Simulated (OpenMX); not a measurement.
Crystal: TaRu.

```
CELL_PARAMETERS angstrom
3.05300 0.00000 0.00000
0.00000 3.05300 0.00000
0.00000 0.00000 3.38900
ATOMIC_POSITIONS crystal
Ta 0.50000 0.50000 0.50000
Ru 0.00000 0.00000 0.00000
```

* Program: OpenMX 3.8.5
* Task: single point
* Functional: PBE
* Potentials or basis: OpenMX 2013 PBE set, Ta7.0-s3p2d2f1, Ru7.0-s3p2d2, grid cutoff 400 Ry
* k mesh: 9 × 9 × 9
* Occupations: fermi-dirac, width 0.05 eV
* Spin: no spin polarisation

On this cell: pressure 3.5 GPa; largest force under 0.003 eV/Å; band gap on the k mesh none (metal or under the smearing width).

The same run follows on a disturbed copy (atoms moved at random, drawn with an rms of 0.05 Å):

```
CELL_PARAMETERS angstrom
3.05300 0.00000 0.00000
0.00000 3.05300 0.00000
0.00000 0.00000 3.38900
ATOMIC_POSITIONS crystal
Ta 0.50184 0.50885 0.48468
Ru 0.00102 0.99335 0.99641
```

Problem. What changes?

Solution. The energy (extrapolated to zero smearing) moves by +6.7 meV/atom; pressure 3.8 GPa; largest force 0.416 eV/Å; band gap on the k mesh none (metal or under the smearing width).

Forces on the atoms (eV/Å):
```
Ta  -0.017 -0.297  0.290
Ru   0.015  0.298 -0.285
```

Caveats: the basis of atomic orbitals isn't converged, which shifts pressures, moduli and gaps.

Run times: of two timed runs behind this (PBE single point; inputs of 2 atoms), the shorter took 9.8 min of wall time and the longer 11 min, on one thread of Intel Xeon at 2.5 GHz (Skylake/Cascade Lake). Launch command: `openmx TaRu.dat -nt 1 > TaRu.std`. The hosts were shared with other jobs.
